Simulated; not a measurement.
# Cs3Bi: the cell at several levels of theory

The task here is to estimate one member of a computed series from the others.

Code: an electronic-structure code. PAW datasets, plane waves, zero pressure. No spin polarisation and no zero-point or thermal motion.

## Starting point

The symmetry is Fm-3m (No. 225, cubic); conventional cell a = 9.393 Å, 51.80 Å³ an atom. Cs has 4 Cs at 4.07 Å and 4 Bi at 4.07 Å; Cs has 8 Cs at 4.07 Å; Bi has 8 Cs at 4.07 Å.

As a file:

```cif
data_structure
_symmetry_space_group_name_H-M 'P 1'
_symmetry_Int_Tables_number 1
_cell_length_a 6.6420
_cell_length_b 6.6420
_cell_length_c 6.6420
_cell_angle_alpha 60.000
_cell_angle_beta 60.000
_cell_angle_gamma 60.000
_cell_volume 207.19
loop_
_atom_site_label
_atom_site_type_symbol
_atom_site_fract_x
_atom_site_fract_y
_atom_site_fract_z
_atom_site_occupancy
Cs1 Cs 0.25000 0.25000 0.25000 1
Cs2 Cs 0.75000 0.75000 0.75000 1
Cs3 Cs 0.50000 0.50000 0.50000 1
Bi1 Bi 0.00000 0.00000 0.00000 1
```

The first run:

input.yaml

```yaml
crystal:
  lattice:
    - [0.0, 4.696593825, 4.696593825]
    - [4.696593825, 0.0, 4.696593825]
    - [4.696593825, 4.696593825, 0.0]
  atoms:
    - { symbol: Cs, position: [0.25, 0.25, 0.25] }
    - { symbol: Cs, position: [0.75, 0.75, 0.75] }
    - { symbol: Cs, position: [0.5, 0.5, 0.5] }
    - { symbol: Bi, position: [0.0, 0.0, 0.0] }
kpoints:
  mp_grid: { grid: [4, 4, 4] }
hamiltonian:
  xc: pbe
scf:
  occupations: { method: fermi_dirac, width: 0.02 }
relax:
  f_tol: 0.005
  cell: {}
```

Launch:

```bash
$ dft run input.yaml --threads 2 --pin off --max-ram 2211MiB --backend cpu --events-out ev --progress --plain --runs-dir out
```

Steps of the session up to this table: Relaxing with PBE; r2SCAN: cell and atoms; Relaxing with PBEsol; LDA: cell and atoms.

One of the session's tables, all rows but one given; the rest of the session is left out.

It belongs to the step «The cells side by side». 

```
 level  a (Å)  volume (Å³/atom)
   PBE  9.502            53.627
r2SCAN  9.361            51.268
PBEsol  9.180            48.358
   LDA      ?                 ?
```

Q: Estimate the row for LDA from the others.

**Answer.** a (Å): 8.950; volume (Å³/atom): 44.808. In the column «a (Å)» it is the lowest.

The first relaxation changed the volume by +3.5 % from the start. The volume runs from LDA (least) to PBE (most), a spread of 19.7 %, or 6.2 % in length if all axes shared it alike.

Wall times with 4 atoms in the input: PBE relaxation, 3.7 s; PBEsol relaxation, 5.9 s; LDA relaxation, 6.5 s; r2SCAN relaxation, 15 s. They ran on 2 threads of Arm Neoverse V2 or Intel Xeon 6975P-C (Granite Rapids). This isn't a like-for-like benchmark. The hosts were shared, and the program was a development build.
